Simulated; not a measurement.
Runs of the program on Li2S. It takes space group Fm-3m (No. 225, cubic). The conventional cell has a = 5.689 Å, b = 5.689 Å, c = 5.689 Å, α = 90.00°, β = 90.00°, γ = 90.00°. S (site symmetry m-3m) is surrounded by 8 Li at 2.46 Å. Li (site symmetry -43m) is surrounded by 4 S at 2.46 Å.

```tsv
task	level	potentials or basis	cutoff (eV)	basis error allowed	gap on the mesh (eV)	pressure (GPa)	V0 of scaled cells (Å³/atom)	B0 (GPa)
single point	PBE	all-electron LAPW, scalar-relativistic	167	0.001 eV/atom	3.39	(a)	-	-
equation of state	PBEsol	all-electron LAPW, scalar-relativistic	-	0.002 eV/atom	-	-	15.06	43
band structure	PBEsol	all-electron PAW datasets made for the crystal	200	-	3.22	-0.8	-	-
equation of state	PBEsol	all-electron LAPW, scalar-relativistic	-	0.001 eV/atom	-	-	15.06	42
band structure	PBEsol	all-electron LAPW, non-relativistic	152	0.002 eV/atom	3.24	-0.7	-	-
band structure	LDA	all-electron LAPW, scalar-relativistic	152	0.002 eV/atom	(b)	-2.6	-	-
single point	PBEsol	all-electron LAPW, scalar-relativistic	167	0.001 eV/atom	3.22	-0.8	-	-
equation of state	PBE	all-electron LAPW, scalar-relativistic	-	0.001 eV/atom	-	-	15.48	(c)
```

Alike in all rows: no spin polarisation; cell as given; k mesh 8 × 8 × 8; smearing fermi-dirac 0.05 eV.

Question: Fill in the values left out.

Answer: (a) 0.4; (b) 3.17; (c) 41.

A k mesh can miss the band edges.

Not every run made on this cell is shown here.

Time and hardware: 8 timed runs behind this (inputs of 3 atoms) took 1.8 to 13 s of wall time each (median 2.8 s), on 2 threads of various AMD EPYC, Arm Neoverse and Intel Xeon processors. Of these: LDA band structure, 2.2 s; PBE single point, 2.3 s; PBEsol single point, 2.9 s; PBE equation of state, 13 s. Each time covers all that its run computed. The hosts were shared with other jobs. The program was a development build.
